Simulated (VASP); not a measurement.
Wanted: the native input for a VASP 6.6.1 run.

```yaml
Task: single point
Functional: PBE
Dispersion: D3(BJ)
Potentials_or_basis: VASP PAW PBE potentials, release 64 (Hg, Te)
Cutoff: 520 eV
k_mesh: 2 × 2 × 1, shifted
Occupations: gaussian, width 0.1 eV
Spin: no spin polarisation
Dipole_correction: no
Further_INCAR_settings: LREAL = Auto; ALGO = Fast; EDIFF = 1e-07; NBANDS = 96; ISYM = 0
```

The structure of HgTe lies in POSCAR:

```
HgTe
1.0
    6.9831562524     -4.0317271421      0.0000000000
    0.0000000000      8.0634542842      0.0000000000
    0.0000000000      0.0000000000     10.4231886400
Hg Te
9 9
Direct
    0.1053805100      0.2107610200      0.0000000000
    0.7720471767      0.5440943533      0.0000000000
    0.4387138433      0.8774276867      0.0000000000
    0.7720471767      0.2279528233      0.6666666667
    0.4387138433      0.5612861567      0.6666666667
    0.1053805100      0.8946194900      0.6666666667
    0.4559056467      0.2279528233      0.3333333333
    0.1225723133      0.5612861567      0.3333333333
    0.7892389800      0.8946194900      0.3333333333
    0.1618569833      0.3237139667      0.5000000000
    0.8285236500      0.6570473000      0.5000000000
    0.4951903167      0.9903806333      0.5000000000
    0.8285236500      0.1714763500      0.1666666667
    0.4951903167      0.5048096833      0.1666666667
    0.1618569833      0.8381430167      0.1666666667
    0.3429527000      0.1714763500      0.8333333333
    0.0096193667      0.5048096833      0.8333333333
    0.6762860333      0.8381430167      0.8333333333
```

Measurements of this composition are mostly on another form, of space group No. 216.

The cell isn't the ideal one: the relaxed cell repeated 3 times, on the trajectory's mesh.

These files were run (other wordings do the same):

INCAR

```
PREC = Accurate
ENCUT = 520
EDIFF = 1E-7
ISMEAR = 0
SIGMA = 0.1
LREAL = Auto
LASPH = True
NELM = 100
ALGO = Fast
ISIF = 2
LWAVE = False
LCHARG = True
GGA = PE
IVDW = 12
LELF = True
LVHAR = True
NBANDS = 96
ISYM = 0
```

KPOINTS

```
Automatic mesh
0
Gamma
  2 2 1
  0.5 0.5 0
```

Potentials or basis: VASP PAW PBE potentials, release 64 (Hg, Te).

Command:

```bash
$ cat potpaw_PBE.64/Hg/POTCAR potpaw_PBE.64/Te/POTCAR > POTCAR
$ mpirun -np 1 vasp_std > vasp.out
```

It gave:

```
Pressure                   : -0.8 GPa
Largest force              : 0.178 eV/Å
Band gap on the k mesh     : 1.03 eV
Dispersion energy per atom : -0.381 eV
```

Caveat: the k mesh is coarse (spacing up to 0.60 Å⁻¹), so the values aren't converged; spin-orbit coupling is left out, which moves the levels of the heavy elements.

Wall time 4.9 min on 1 thread of Intel(R) Xeon(R) 6975P-C (Granite Rapids), on a shared host, peak memory 0.71 GiB.
